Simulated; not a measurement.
# Polymorphs and borrowed structures of Rb2GeF6

Rb2GeF6 was placed in 3 structures, taken from a database of computed structures, borrowed from other compounds or built from prototypes, and relaxed with PBEsol and then r2SCAN+rVV10, symmetry kept. Energies are static, from a final single point; gaps are the least over its mesh and special points. Computed values for non-magnetic cells; some structures come from databases, others from prototypes and may be hypothetical.

| start | ends in | volume (Å³/atom) | energy, r2SCAN+rVV10 (meV/atom) | gap, r2SCAN+rVV10 (eV) | shaken (PBEsol) |
| --- | --- | --- | --- | --- | --- |
| Li2ZrF6 type (No. 162) | P-31m | 17.62 | 94 | 6.92 | not tested |
| database cell P-3m1 (9 atoms) | P-3m1 | 15.08 | 0 | 7.30 | not tested |
| database cell Fm-3m (9 atoms) | Fm-3m | 16.40 | 11 | 7.36 | not tested |

Energies count from the lowest cell; the last column tells what a randomly displaced small cell does when relaxed without symmetry, which tests only the distortions that fit it.

Of the symmetric cells the lowest is the one started from database cell P-3m1 (9 atoms), which ends in P-3m1 (No. 164), 11 meV an atom below the next (database cell Fm-3m (9 atoms)). Other structures, not tried here, could lie lower.

The cells in order of energy (the first three):
- database cell P-3m1 (9 atoms): P-3m1, 15.08 Å³ an atom. Rb has 12 F at 2.92–3.05 Å; Ge has 6 F at 1.81 Å; F has 1 Ge at 1.81 Å and 4 Rb at 2.92–3.05 Å.
- database cell Fm-3m (9 atoms): Fm-3m, 16.40 Å³ an atom. Rb is surrounded by 12 F at 2.98 Å; Ge is surrounded by 6 F at 1.80 Å; F is surrounded by 1 Ge at 1.80 Å and 4 Rb at 2.98 Å.
- Li2ZrF6 type (No. 162): P-31m, 17.62 Å³ an atom. Around Rb lie 6 F at 2.76 Å; around Ge lie 6 F at 1.81 Å; around F lie 1 Ge at 1.81 Å and 2 Rb at 2.76 Å.

The lowest symmetric cell:
```
CELL_PARAMETERS angstrom
5.77534 0.00000 0.00000
-2.88767 5.00159 0.00000
0.00000 0.00000 4.69780
ATOMIC_POSITIONS crystal
Rb 0.33333 0.66667 0.69908
Rb 0.66667 0.33333 0.30092
Ge 0.00000 0.00000 0.00000
F 0.85061 0.14939 0.78391
F 0.85061 0.70122 0.78391
F 0.29878 0.14939 0.78391
F 0.14939 0.85061 0.21609
F 0.14939 0.29878 0.21609
F 0.70122 0.85061 0.21609
```

The runs are scalar-relativistic, without spin-orbit coupling.

Wall time of the runs with 9 atoms in the input: r2SCAN+rVV10 single point (3 runs), 8.5 to 17 s each; PBEsol relaxation (3 runs), 10 to 59 s each; r2SCAN+rVV10 relaxation (3 runs), 30 to 49 s each. They ran on 4 threads of Arm Neoverse V1 or Arm Neoverse V2. Launch command: `dft run input.yaml --threads 4 --pin off --max-ram 4608MiB --backend cpu --events-out ev --progress --plain --runs-dir out`. This isn't a like-for-like benchmark. The hosts were shared, so the times are rough. The program was a development build.
